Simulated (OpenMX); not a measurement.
CuO:

```
Cu O
1.0
     0.00000    2.11656    2.11656
     2.11656    0.00000    2.11656
     2.11656    2.11656    0.00000
Cu O
1 1
Direct
  0.02950 0.02810 0.90803
  0.47050 0.47190 0.59197
```

The cell comes from a database or a generator and needn't be the stable form of this composition.

The cell isn't the ideal one: atom 2 moved 0.45 Å.

Base run:

| Property | Result |
| --- | --- |
| Program | OpenMX 3.8.5 |
| Functional | LDA |
| Potentials or basis | OpenMX 2013 LDA set, Cu6.0H-s3p2d2, O6.0-s2p2d1, grid cutoff 500 Ry |
| k mesh | 11 × 11 × 11 |
| Occupations | fermi-dirac, width 0.05 eV |
| Spin | no spin polarisation |

Its results: pressure 5.2 GPa; largest force 1.022 eV/Å.

Task: The run is repeated on the same cell with these changes: functional from LDA to PBE; potentials or basis from OpenMX 2013 LDA set, Cu6.0H-s3p2d2, O6.0-s2p2d1, grid cutoff 500 Ry to OpenMX 2013 PBE set, Cu6.0H-s3p2d2, O6.0-s2p2d1, grid cutoff 500 Ry. What comes out?

Result: Pressure 22.8 GPa; largest force 1.362 eV/Å.

Caveats: the basis of atomic orbitals isn't converged, which shifts pressures, moduli and gaps; an odd number of electrons without spin polarisation forces a metal; a magnetic or distorted state may lie lower; the run has no spin polarisation; so large a pressure means that the cell lies far from this level's equilibrium, or that cutoff or potentials fall short (some runs).

Wall-clock times with 2 atoms in the input: LDA band structure, 80 s on one thread of Arm Neoverse V2; PBE single point, 96 s on one thread of Arm Neoverse V1. Launch command: `openmx CuO.dat -nt 1 > CuO.std`. Each time covers all that its run computed. The hosts were shared with other jobs.
